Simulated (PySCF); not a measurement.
# GaAs (Pmm2) in PySCF: settings compared

One crystal, GaAs, is run at these levels: PBE, PBEsol; tasks: density of states.

Everything below comes from runs of PySCF 2.14.0. Logs are shortened: lines on timing, memory, paths and dates and some standing lists are left out, and cuts for length are marked.

### Step 1. The structure

The structure is orthorhombic, space group Pmm2 (No. 25). The conventional cell has a = 2.675 Å, b = 5.269 Å, c = 2.822 Å, α = 90.00°, β = 90.00°, γ = 90.00°. Around As (site symmetry mm2) lie 4 As at 2.68 to 2.82 Å and 2 Ga at 2.82 Å. Ga (site symmetry mm2) is surrounded by 4 Ga at 2.68 to 2.82 Å and 2 As at 2.82 Å.

Measurements of this composition are mostly on another form, of space group No. 216.

### Step 2. Density of states, PBE

run.py reads:

```python
import json
import numpy as np
from pyscf.pbc import gto, scf, dft, df

cell = gto.Cell()
cell.basis = {'As': 'DZVP-MOLOPT-SR-GTH-q5', 'Ga': 'DZVP-MOLOPT-SR-GTH-q13'}
cell.pseudo = {'As': 'GTH-PBE-q5', 'Ga': 'GTH-PBE-q13'}
cell.fromfile('GaAs.cif')
cell.ke_cutoff = 211  # hartree
cell.exp_to_discard = 0.02
cell.precision = 1e-08
cell.space_group_symmetry = True
cell.symmorphic = False
cell.max_memory = 5880  # MB
cell.verbose = 4
cell.build()

res = {}
kpts = cell.make_kpts([10, 5, 9], space_group_symmetry=True, time_reversal_symmetry=True)
cell.space_group_symmetry = False  # the mesh holds the operations; no search on the supercells of the integral code
mf = dft.KRKS(cell, kpts, xc='pbe')
mf = mf.multigrid_numint()
mf = mf.smearing(sigma=0.00183747, method='fermi')  # hartree
mf.conv_tol = 1e-07
mf.max_cycle = 60

mf.kernel()
res.update(converged=bool(mf.converged), e_tot=mf.e_tot, nelec=cell.nelectron, nao=cell.nao, mesh=list(map(int, cell.mesh)), a=cell.lattice_vectors().tolist(), coords=cell.atom_coords().tolist(),
           mo_energy=[np.real(x).tolist() for x in mf.mo_energy], mo_occ=[np.real(x).tolist() for x in mf.mo_occ])
res.update(e_free=mf.e_free, e_zero=mf.e_zero)
res.update(kpts=kpts.kpts_scaled_ibz.tolist(), weights=kpts.weights_ibz.tolist())
res['parts'] = {k: float(np.real(v)) for k, v in mf.scf_summary.items() if np.isscalar(v)}
json.dump(res, open('results.json', 'w'))
if not mf.converged:
    raise SystemExit('SCF not converged')

print('levels (eV)')
for i, kp in enumerate(res['kpts'][:40]):
    print('k %7.4f %7.4f %7.4f  ' % tuple(kp), ' '.join('%.3f' % (x * 27.211386) for x in res['mo_energy'][i][:14]))

mf = mf.to_khf()  # unfold to the whole mesh
kpts = mf.kpts
# Mulliken populations
dm, s = np.asarray(mf.make_rdm1()), np.asarray(mf.get_ovlp())
sites = cell.aoslice_by_atom()[:, 2:]
tot = np.einsum('kij,kji->i', dm, s).real / len(kpts)
res['mulliken'] = [cell.atom_charge(i) - tot[a0:a1].sum() for i, (a0, a1) in enumerate(sites)]
print('Mulliken charges', np.round(res['mulliken'], 5))

# density of states, Gaussians of 0.15 eV
e = np.asarray(mf.mo_energy).real.reshape(1, -1) * 27.211386
ef = mf.get_fermi()
ef = np.max(ef) * 27.211386
x = np.arange(-15, 10.01, 0.1) + round(ef, 1)
dos = np.exp(-((x[:, None, None] - e) / 0.15) ** 2 / 2).sum(-1).T / (0.15 * np.sqrt(2 * np.pi) * len(kpts)) * 2
res.update(dos_e=x.tolist(), dos=dos.tolist())
for a, b in zip(x[::5], dos.T[::5]):
    print('%8.2f' % a, ' '.join('%9.4f' % y for y in b))

# density on a uniform mesh
grids = dft.gen_grid.UniformGrids(cell)
grids.mesh = [15, 29, 17]
grids.build()
ni = dft.numint.KNumInt()
rho = [ni.get_rho(cell, x, grids, kpts) for x in [dm]]
np.save('rho.npy', np.reshape(rho, (-1, *grids.mesh)))
res['done'] = True
json.dump(res, open('results.json', 'w'))
```

GaAs.cif reads:

```cif
data_GaAs
_cell_length_a 2.67506300
_cell_length_b 5.26947800
_cell_length_c 2.82210000
_cell_angle_alpha 90.00000000
_cell_angle_beta 90.00000000
_cell_angle_gamma 90.00000000
_space_group_name_H-M_alt 'P1'
_space_group_name_Hall 'P 1'
_space_group_IT_number 1
loop_
_space_group_symop_operation_xyz
'x,y,z'
loop_
_atom_site_label
_atom_site_type_symbol
_atom_site_symmetry_multiplicity
_atom_site_Wyckoff_symbol
_atom_site_fract_x
_atom_site_fract_y
_atom_site_fract_z
_atom_site_occupancy
As1 As 1 a 0.0000000000 0.0000000000 0.0006130000 1
Ga1 Ga 1 a 0.0000000000 0.5000000000 0.6493870000 1
```

Potentials or basis: DZVP-MOLOPT-SR/GTH-PBE (potentials made for PBE).

Run with:

```bash
OMP_NUM_THREADS=4 python -u run.py > log
```

Standard output:

```text
Discarded 0 diffused primitive functions, 0 contracted functions
time reversal: True
k-points in IBZ                         weights
  0:  0.000000,  0.000000,  0.000000    1/450
  1:  0.000000,  0.000000,  0.555556    2/450
  2:  0.000000,  0.000000,  0.666667    2/450
  3:  0.000000,  0.000000,  0.777778    2/450
  4:  0.000000,  0.000000,  0.888889    2/450
  5:  0.000000,  0.600000,  0.000000    2/450
[... 82 lines left out ...]
 88:  0.900000,  0.800000,  0.777778    8/450
 89:  0.900000,  0.800000,  0.888889    8/450

******** <class 'pyscf.pbc.scf.smearing.SmearingKsymAdaptedKRKS'> ********
method = SmearingKsymAdaptedKRKS
initial guess = minao
damping factor = 0
level_shift factor = 0
DIIS = <class 'pyscf.scf.diis.CDIIS'>
diis_start_cycle = 1
diis_space = 8
diis_damp = 0
SCF conv_tol = 1e-07
SCF conv_tol_grad = None
SCF max_cycles = 60
direct_scf = True
direct_scf_tol = 1e-13

******** PBC SCF flags ********
N kpts (BZ) = 450
N kpts (IBZ) = 90
Exchange divergence treatment (exxdiv) = ewald
    madelung (= occupied orbital energy shift) = 0.057354054327912185
    Total energy shift due to Ewald probe charge = -1/2 * Nelec*madelung = -0.516186488951
DF object = <pyscf.pbc.df.fft.FFTDF object>
XC functionals = pbe
small_rho_cutoff = 0
Uniform grid, mesh = [35 67 37]
Set gradient conv threshold to 0.000316228
nelec by numeric integration = 17.999999999994802
init E= -80.8500132230696
    sigma = 0.00183747  Optimized mu = 0.32389094902  entropy = 0.114599783779
nelec by numeric integration = 17.999999995277932
    Total E(T) = -80.8856720672639  Free energy = -80.8858826409286  E0 = -80.8857773540963
cycle= 1 E= -80.8856720672639  delta_E= -0.0357  |g|= 1.27  |ddm|= 21.8
    sigma = 0.00183747  Optimized mu = 0.314880695366  entropy = 0.175483403112
nelec by numeric integration = 17.99999999621674
    Total E(T) = -80.8565432116547  Free energy = -80.8568656571434  E0 = -80.8567044343991
cycle= 2 E= -80.8565432116547  delta_E= 0.0291  |g|= 3.05  |ddm|=   11
    sigma = 0.00183747  Optimized mu = 0.31462855776  entropy = 0.117476902976
nelec by numeric integration = 17.999999995409972
    Total E(T) = -80.8874018938239  Free energy = -80.8876177541088  E0 = -80.8875098239663
cycle= 3 E= -80.8874018938239  delta_E= -0.0309  |g|= 1.07  |ddm|= 10.7
    sigma = 0.00183747  Optimized mu = 0.317477516258  entropy = 0.151830831926
nelec by numeric integration = 17.999999995562824
    Total E(T) = -80.8919921156493  Free energy = -80.8922711002481  E0 = -80.8921316079487
cycle= 4 E= -80.8919921156493  delta_E= -0.00459  |g|= 0.00697  |ddm|= 3.93
    sigma = 0.00183747  Optimized mu = 0.317445579015  entropy = 0.154249026894
nelec by numeric integration = 17.99999999553146
    Total E(T) = -80.8919882992608  Free energy = -80.8922717272203  E0 = -80.8921300132406
cycle= 5 E= -80.8919882992608  delta_E= 3.82e-06  |g|= 0.00217  |ddm|= 0.0953
    sigma = 0.00183747  Optimized mu = 0.317443241827  entropy = 0.153566071755
nelec by numeric integration = 17.999999995537962
    Total E(T) = -80.8919896113251  Free energy = -80.8922717843749  E0 = -80.89213069785
cycle= 6 E= -80.8919896113251  delta_E= -1.31e-06  |g|= 0.000283  |ddm|= 0.0225
    sigma = 0.00183747  Optimized mu = 0.317444036662  entropy = 0.15361126818
nelec by numeric integration = 17.999999995537877
    Total E(T) = -80.8919895287815  Free energy = -80.8922717848785  E0 = -80.89213065683
cycle= 7 E= -80.8919895287815  delta_E= 8.25e-08  |g|= 3.82e-05  |ddm|= 0.00136
    sigma = 0.00183747  Optimized mu = 0.317443939805  entropy = 0.153623610638
nelec by numeric integration = 17.99999999553785
    Total E(T) = -80.8919895060821  Free energy = -80.8922717848579  E0 = -80.89213064547
Extra cycle  E= -80.8919895060821  delta_E= 2.27e-08  |g|= 8.41e-05  |ddm|= 0.000471
converged SCF energy = -80.8919895060821
levels (eV)
k  0.0000  0.0000  0.0000   -6.509 -6.365 -6.114 -6.065 -6.028 -5.056 0.970 3.168 12.527 14.326 15.761 16.772 18.994 20.635
k  0.0000  0.0000  0.5556   -6.425 -6.272 -6.121 -6.110 -6.054 -2.382 2.158 5.069 6.279 7.293 10.231 16.220 21.480 22.085
k  0.0000  0.0000  0.6667   -6.438 -6.237 -6.170 -6.100 -6.057 -3.323 2.554 5.016 5.138 9.763 12.092 15.671 20.663 21.324
k  0.0000  0.0000  0.7778   -6.463 -6.261 -6.183 -6.068 -6.060 -4.252 1.769 4.081 7.391 12.762 14.279 14.996 20.410 20.653
k  0.0000  0.0000  0.8889   -6.493 -6.337 -6.134 -6.064 -6.039 -4.853 1.169 3.400 10.422 14.502 15.523 15.953 19.481 20.981
k  0.0000  0.6000  0.0000   -6.505 -6.329 -6.118 -6.065 -6.028 -4.853 -0.811 7.122 10.446 12.655 14.493 17.361 18.215 19.793
[... 32 lines left out ...]
k  0.6000  0.6000  0.7778   -6.252 -6.251 -6.210 -6.159 -6.046 -1.267 3.260 4.740 8.046 9.854 10.917 13.954 15.274 17.199
k  0.6000  0.6000  0.8889   -6.300 -6.260 -6.197 -6.115 -6.067 -1.878 2.593 4.210 7.429 10.317 12.779 13.815 17.093 18.466
Mulliken charges [-0.02896  0.02896]
   -6.40   11.1643
   -5.90    6.1759
   -5.40    0.0027
   -4.90    0.2143
   -4.40    0.2650
   -3.90    0.4538
[... 43 lines left out ...]
   18.10    0.8551
   18.60    0.7233
```

Wall time 49 s (4 threads of Arm Neoverse V1, shared host); peak memory 2.1 GiB.

Results:

```yaml
Free_energy: -2201.1909 eV
Band_gap_on_the_k_mesh: none (metal or under the smearing width)
Mulliken_charges: As -0.03; Ga +0.03 e
```

States per cell in windows of 1 eV (zero at the Fermi level; states under -8 eV left out):
```
from (eV)  total
     -8.0   0.37
     -7.0   0.44
     -6.0   0.60
     -5.0   0.71
     -4.0   0.94
     -3.0   0.85
     -2.0   0.95
     -1.0   0.95
      0.0   0.77
      1.0   0.86
      2.0   0.99
      3.0   0.73
      4.0   1.07
      5.0   1.18
      6.0   0.91
      7.0   0.91
```

Caveat: Mulliken charges move with the basis; the basis of atomic orbitals isn't converged, which shifts pressures, moduli and gaps.

### Step 3. Density of states, PBEsol

run.py, as its differences from that of step 2:

```diff
@@ -20,3 +20,3 @@
 cell.space_group_symmetry = False  # the mesh holds the operations; no search on the supercells of the integral code
-mf = dft.KRKS(cell, kpts, xc='pbe')
+mf = dft.KRKS(cell, kpts, xc='pbesol')
 mf = mf.multigrid_numint()
```

GaAs.cif is that of step 2.

Potentials or basis: DZVP-MOLOPT-SR/GTH-PBE (potentials made for PBE).

Run with:

```bash
OMP_NUM_THREADS=4 python -u run.py > log
```

Standard output:

```text
Discarded 0 diffused primitive functions, 0 contracted functions
time reversal: True
k-points in IBZ                         weights
  0:  0.000000,  0.000000,  0.000000    1/450
  1:  0.000000,  0.000000,  0.555556    2/450
  2:  0.000000,  0.000000,  0.666667    2/450
  3:  0.000000,  0.000000,  0.777778    2/450
  4:  0.000000,  0.000000,  0.888889    2/450
  5:  0.000000,  0.600000,  0.000000    2/450
[... 82 lines left out ...]
 88:  0.900000,  0.800000,  0.777778    8/450
 89:  0.900000,  0.800000,  0.888889    8/450

******** <class 'pyscf.pbc.scf.smearing.SmearingKsymAdaptedKRKS'> ********
method = SmearingKsymAdaptedKRKS
initial guess = minao
damping factor = 0
level_shift factor = 0
DIIS = <class 'pyscf.scf.diis.CDIIS'>
diis_start_cycle = 1
diis_space = 8
diis_damp = 0
SCF conv_tol = 1e-07
SCF conv_tol_grad = None
SCF max_cycles = 60
direct_scf = True
direct_scf_tol = 1e-13

******** PBC SCF flags ********
N kpts (BZ) = 450
N kpts (IBZ) = 90
Exchange divergence treatment (exxdiv) = ewald
    madelung (= occupied orbital energy shift) = 0.057354054327912185
    Total energy shift due to Ewald probe charge = -1/2 * Nelec*madelung = -0.516186488951
DF object = <pyscf.pbc.df.fft.FFTDF object>
XC functionals = pbesol
small_rho_cutoff = 0
Uniform grid, mesh = [35 67 37]
Set gradient conv threshold to 0.000316228
nelec by numeric integration = 17.999999999994806
init E= -80.6735546578631
    sigma = 0.00183747  Optimized mu = 0.322722253455  entropy = 0.129664124634
nelec by numeric integration = 17.999999994979277
    Total E(T) = -80.7119027167486  Free energy = -80.7121409706877  E0 = -80.7120218437182
cycle= 1 E= -80.7119027167486  delta_E= -0.0383  |g|= 1.25  |ddm|= 22.2
    sigma = 0.00183747  Optimized mu = 0.311202282697  entropy = 0.157902172163
nelec by numeric integration = 17.999999995645137
    Total E(T) = -80.6975704547247  Free energy = -80.697860595229  E0 = -80.6977155249768
cycle= 2 E= -80.6975704547247  delta_E= 0.0143  |g|= 2.35  |ddm|= 9.52
    sigma = 0.00183747  Optimized mu = 0.311834974739  entropy = 0.120888090012
nelec by numeric integration = 17.999999995282902
    Total E(T) = -80.7124966188988  Free energy = -80.7127187471375  E0 = -80.7126076830181
cycle= 3 E= -80.7124966188988  delta_E= -0.0149  |g|= 1.29  |ddm|= 9.61
    sigma = 0.00183747  Optimized mu = 0.314995053244  entropy = 0.162276723952
nelec by numeric integration = 17.999999995446565
    Total E(T) = -80.7189776363275  Free energy = -80.7192758149394  E0 = -80.7191267256334
cycle= 4 E= -80.7189776363275  delta_E= -0.00648  |g|= 0.0112  |ddm|= 4.49
    sigma = 0.00183747  Optimized mu = 0.315106170898  entropy = 0.163926376704
nelec by numeric integration = 17.999999995395765
    Total E(T) = -80.7189754748183  Free energy = -80.7192766846177  E0 = -80.719126079718
cycle= 5 E= -80.7189754748183  delta_E= 2.16e-06  |g|= 0.00289  |ddm|= 0.0886
    sigma = 0.00183747  Optimized mu = 0.315090612806  entropy = 0.16350090957
nelec by numeric integration = 17.99999999540594
    Total E(T) = -80.7189763175041  Free energy = -80.7192767455204  E0 = -80.7191265315122
cycle= 6 E= -80.7189763175041  delta_E= -8.43e-07  |g|= 0.000477  |ddm|= 0.0179
    sigma = 0.00183747  Optimized mu = 0.315090471658  entropy = 0.16356664848
nelec by numeric integration = 17.999999995406032
    Total E(T) = -80.7189761978483  Free energy = -80.7192767466579  E0 = -80.7191264722531
cycle= 7 E= -80.7189761978483  delta_E= 1.2e-07  |g|= 5.46e-05  |ddm|= 0.00234
    sigma = 0.00183747  Optimized mu = 0.315090288722  entropy = 0.163565350395
nelec by numeric integration = 17.999999995405958
    Total E(T) = -80.7189762002505  Free energy = -80.7192767466749  E0 = -80.7191264734627
cycle= 8 E= -80.7189762002505  delta_E= -2.4e-09  |g|= 1.38e-05  |ddm|= 0.000176
    sigma = 0.00183747  Optimized mu = 0.315090194193  entropy = 0.163558549145
nelec by numeric integration = 17.999999995405933
    Total E(T) = -80.7189762127388  Free energy = -80.7192767466661  E0 = -80.7191264797024
Extra cycle  E= -80.7189762127388  delta_E= -1.25e-08  |g|= 4.87e-05  |ddm|= 0.000275
converged SCF energy = -80.7189762127388
levels (eV)
k  0.0000  0.0000  0.0000   -6.354 -6.213 -5.951 -5.900 -5.857 -5.112 0.886 3.063 12.493 14.295 15.704 16.665 18.914 20.566
k  0.0000  0.0000  0.5556   -6.267 -6.114 -5.953 -5.946 -5.889 -2.418 2.051 4.979 6.208 7.208 10.090 16.219 21.402 22.022
k  0.0000  0.0000  0.6667   -6.281 -6.079 -6.008 -5.931 -5.891 -3.373 2.467 4.921 5.048 9.681 11.978 15.659 20.580 21.250
k  0.0000  0.0000  0.7778   -6.306 -6.102 -6.022 -5.898 -5.895 -4.308 1.684 3.982 7.307 12.684 14.195 14.974 20.327 20.559
k  0.0000  0.0000  0.8889   -6.338 -6.183 -5.971 -5.899 -5.869 -4.910 1.085 3.297 10.356 14.474 15.462 15.876 19.400 20.890
k  0.0000  0.6000  0.0000   -6.349 -6.170 -5.955 -5.901 -5.857 -4.912 -0.914 7.047 10.352 12.621 14.468 17.252 18.112 19.692
[... 32 lines left out ...]
k  0.6000  0.6000  0.7778   -6.093 -6.088 -6.046 -5.998 -5.881 -1.303 3.165 4.652 7.966 9.797 10.858 13.853 15.179 17.072
k  0.6000  0.6000  0.8889   -6.139 -6.103 -6.031 -5.951 -5.902 -1.917 2.497 4.116 7.344 10.245 12.740 13.733 16.976 18.363
Mulliken charges [-0.02789  0.02789]
   -6.50    1.0043
   -6.00   21.3098
   -5.50    0.3141
   -5.00    0.1746
   -4.50    0.2760
   -4.00    0.4994
[... 43 lines left out ...]
   18.00    0.8525
   18.50    0.6980
```

It took 94 s on 4 threads of AMD EPYC (Zen 3), shared host; peak memory 2.1 GiB.

Results:

```
Free energy            : -2196.4834 eV
Band gap on the k mesh : none (metal or under the smearing width)
Mulliken charges       : As -0.03; Ga +0.03 e
```

States per cell in windows of 0.5 eV (zero at the Fermi level; states under -8 eV left out):
```csv
from (eV),total
-8.0,0.20
-7.5,0.19
-7.0,0.22
-6.5,0.22
-6.0,0.31
-5.5,0.30
-5.0,0.33
-4.5,0.37
-4.0,0.45
-3.5,0.48
-3.0,0.38
-2.5,0.47
-2.0,0.44
-1.5,0.50
-1.0,0.54
-0.5,0.41
0.0,0.49
0.5,0.30
1.0,0.38
1.5,0.47
2.0,0.50
2.5,0.49
3.0,0.33
3.5,0.39
4.0,0.63
4.5,0.46
5.0,0.69
5.5,0.47
6.0,0.57
6.5,0.35
7.0,0.56
7.5,0.35
```

Caveat: Mulliken charges move with the basis; the basis of atomic orbitals isn't converged, which shifts pressures, moduli and gaps.
